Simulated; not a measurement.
## Relaxing Al₃Cu

Computed with DFT PBE, scalar-relativistic, plane waves, PAW.

The start is a database structure of Al₃Cu, space group P4/mmm (No. 123).

Input of the last, converged step (default PAW datasets):

```yaml
crystal:
  lattice:
    - [2.7784054294, 0.0, 0.0]
    - [0.0, 2.7784054294, 0.0]
    - [0.0, 0.0, 7.51340341]
  atoms:
    - { symbol: Al, position: [0.0, 0.0, 0.5] }
    - { symbol: Al, position: [0.5, 0.5, 0.22611551] }
    - { symbol: Al, position: [0.5, 0.5, 0.77388449] }
    - { symbol: Cu, position: [0.0, 0.0, 0.0] }
basis:
  ecutwfc: 420
kpoints:
  mp_grid: { grid: [16, 16, 6] }
hamiltonian:
  xc: pbe
scf:
  occupations: { method: gaussian, width: 0.1 }
output:
  forces: true
  stress: true
  eigenvalues: true
relax:
  adjacent_minimum: "off"
  f_tol: 0.01
  max_steps: 80
  cell: { stress_tol: 0.05 }
```

Launched as:

```bash
dft run input.yaml --threads 1 --pin off --max-ram 2560MiB --backend cpu --events-out ev --progress --plain --runs-dir out
```

It took 26 s on 1 thread of Intel(R) Xeon(R) 6975P-C (Granite Rapids) (shared host), peak memory 0.49 GiB.

The program printed at the end:

```
SCF converged after 6 iterations
Free energy (F): -8238.047100 eV
Harris-Foulkes:  -8238.047100 eV  (|F-HF|=1.09e-11)
Internal energy: -8238.038508 eV  (E = F + TS)
E sigma→0 (E₀):  -8238.042804 eV
Entropy (-TS):   -0.008592 eV (-2.148 meV/atom)
Fermi energy:    9.951254 eV
--- Per-component energies (eV) ---
  E_band       = -457.111591
  E_kinetic    = 368.777659
  E_local      = -7568.508607  (includes V_loc(G=0)·N_el)
  E_nonlocal   = 417.489697
  E_hartree    = 3493.509343
  E_xc         = -209.523954
  E_vxc        = -203.487236  (∫ρ·V_xc dr)
  E_paw        = -3062.462861  (= ΣΔE_a)
  E_vpaw       = -458.402393  (= ΣTr[D̂ρ^β])
  E_aug_tail   = 0.000278  (compensation charges beyond the density's cutoff)
  E_ewald      = -1677.320063
  E_smearing   = -0.008592  (= −TS)
  E_closure    =  0.000000  (closes the sum)
  Σ components = -8238.047100   (vs F -8238.047100, Δ=0.00e0)
--- Forces (eV/Å), atoms counted from 1 ---
  atom   1  Al     0.00000000     0.00000000     0.00000000
  atom   2  Al     0.00000000     0.00000000     0.00001965
  atom   3  Al     0.00000000     0.00000000    -0.00001965
  atom   4  Cu     0.00000000     0.00000000     0.00000000
  max |Σ_I F_I| component: 6.16e-33 eV/Å
--- Stress (GPa, compression-positive) ---
        0.009112       0.000000       0.000000
        0.000000       0.009112       0.000000
        0.000000       0.000000       0.033843
  P = ⅓ Tr σ = 0.0174 GPa (0.174 kbar)
--- Relaxed structure (4 steps of the walk, 4 accepted, 1 SCFs on fresh bases) ---
  F+E_penalty+E_count = -8238.04709957 eV   max|allowed force component| = 1.965e-5 eV/Å   (the final SCF, on the basis selected at the relaxed cell)
  cell:  # Å, volume = 60.3063 Å³
    - [2.802966, 0.000000, 0.0]
    - [0.000000, 2.802966, 0.0]
    - [0.0, 0.0, 7.675855]
  atoms:
    - { symbol: Al, position: [0.000000, 0.000000, 0.5] }
    - { symbol: Al, position: [0.5, 0.5, 0.222783] }
    - { symbol: Al, position: [0.5, 0.5, 0.777217] }
    - { symbol: Cu, position: [0.000000, 0.000000, 0.0] }
```

Total energies depend on the potentials used, so only differences within one code and one set of settings carry meaning.

The result has space group P4/mmm (No. 123). Al on Wyckoff site b (1 atom of the primitive cell) is coordinated by 12 Al at 2.80–2.91 Å; Al on Wyckoff site h (2 atoms of the primitive cell) has 4 Cu at 2.62 Å and 8 Al at 2.80–2.91 Å; around Cu lie 8 Al at 2.62 Å and 4 Cu at 2.80 Å.

Against the elements it lies at -0.09 eV/atom. Energies over the elements count from the elements' standard structures at the same level, with no empirical corrections.

The k mesh leaves about 4 meV/atom of noise in metals.

A structure relaxed within its symmetry needn't be a true minimum.